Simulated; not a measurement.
Level of theory: DFT PBE, scalar-relativistic, plane waves, PAW. All cells share a 420 eV cutoff and Γ-centred k meshes spaced at most 0.3 Å⁻¹ (0.19 for metals, 2π included).

Temperature and zero-point effects are left out. The comparison covers the computed candidates alone. The k mesh leaves about 4 meV/atom of noise in metals. Spin–orbit coupling is left out. No run is spin-polarised.

6 distinct structures were compared, and only named types are asked about.

Which is lower for TaS₃, the BiF3 (D0_3) or the A15 structure, and by how much?

The A15 structure, by 241 meV/atom. It takes 15.2 Å³/atom against 15.2.

Which is lower for TaS₃, the ReO3 or the A15 structure, and by how much?

The ReO3 structure, by 306 meV/atom. It takes 27.5 Å³/atom against 15.2.

Which is lower for TaS₃, the ReO3 or the BiF3 (D0_3) structure, and by how much?

The ReO3 structure, by 546 meV/atom. It takes 27.5 Å³/atom against 15.2.

Run times: 8 of the runs behind this (PBE cell relaxation; inputs of 4 to 32 atoms) took 31 s to 15 min of wall time each (median 1.7 min), on 1 to 4 threads of Arm Neoverse V1 or Arm Neoverse V2 (where recorded). Some hosts were shared, so the times are rough. The program was a development build.
